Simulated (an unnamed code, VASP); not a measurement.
**Two plane-wave programs on LiBr**

INCAR

```
SYSTEM = LiBr
PREC     = Accurate       ! precision mode
ENCUT    = 520            ! plane-wave cutoff, eV
EDIFF    = 1E-6           ! SCF threshold, eV
ISMEAR   = 0              ! smearing method
SIGMA    = 0.05           ! smearing width, eV
LREAL    = .FALSE.        ! projectors in reciprocal space
LASPH    = .TRUE.         ! aspherical terms in the spheres
NELM     = 100            ! most SCF steps
ALGO     = Fast           ! electronic algorithm
ISIF     = 2              ! what is computed and relaxed
LWAVE    = .FALSE.        ! write WAVECAR
LCHARG   = .FALSE.        ! write CHGCAR
GGA      = PS             ! functional
NBANDS   = 18             ! bands
```

The input KPOINTS:

```
regular mesh
0
G
  6 6 4
  0 0 0
```

File POSCAR:

```
LiBr
1.0
    4.1328245732      0.0000000000      0.0000000000
   -2.0664122866      3.5791310698      0.0000000000
    0.0000000000      0.0000000000      6.6215844883
Li Br
2 2
Direct
    0.6666666667      0.3333333333      0.8778157160
    0.3333333333      0.6666666667      0.3778157160
    0.6666666667      0.3333333333      0.4971822840
    0.3333333333      0.6666666667      0.9971822840
```

Input for the unnamed code:

```yaml
crystal:
  lattice:
    - [4.1328245732, 0.0, 0.0]
    - [-2.0664122866, 3.5791310698, 0.0]
    - [0.0, 0.0, 6.6215844883]
  atoms:
    - { symbol: Li, position: [0.6666666667, 0.3333333333, 0.877815716] }
    - { symbol: Li, position: [0.3333333333, 0.6666666667, 0.377815716] }
    - { symbol: Br, position: [0.6666666667, 0.3333333333, 0.497182284] }
    - { symbol: Br, position: [0.3333333333, 0.6666666667, 0.997182284] }
basis:
  ecutwfc: 420
kpoints:
  mp_grid: { grid: [6, 6, 4] }
hamiltonian:
  xc: pbesol
scf:
  occupations: { method: gaussian, width: 0.05 }
output:
  forces: true
  stress: true
  eigenvalues: true
  write_density: true
  write_potential: true
  elf: true
  volumetric_format: npy
```

The cell comes from a database or a generator and needn't be the stable form of this composition.

Alike in both runs: task single point; functional PBEsol; k mesh 6 × 6 × 4; occupations gaussian, width 0.05 eV; no spin polarisation.

|  | VASP | unnamed code |
| --- | --- | --- |
| version | VASP 6.6.1 | unnamed code |
| potentials or method | VASP PAW PBE potentials, release 64 (Li_sv, Br) | scalar-relativistic, plane waves, PAW |
| plane-wave cutoff (eV) | 520 | 420 |
| valence electrons in the cell | 20 | 20 |

```csv
,VASP,unnamed code,unnamed code less VASP
gap on the k mesh at the Fermi level (eV),4.83,4.83,-0.003
least direct gap on the mesh (eV),4.83,4.83,-0.003
```

 A k mesh can miss the band edges. PBEsol gaps usually lie below the measured ones, often by a third to a half.

How long it took:

|  | unnamed code | VASP |
| --- | --- | --- |
| wall time | 2.4 s | not given |
| run on | 2 threads | 1 core |
| processor | Arm Neoverse V1 | Intel Xeon Platinum 8488C (Sapphire Rapids) |
| launch command | `dft run input.yaml --threads 2 --pin off --max-ram 5120MiB --backend cpu --events-out ev --progress --plain --runs-dir out` | `mpirun -np 1 vasp_std > vasp.out` |

Each run was timed once on a shared host, so it is rough. A run may also have computed things that aren't shown. The unnamed code was a development build.
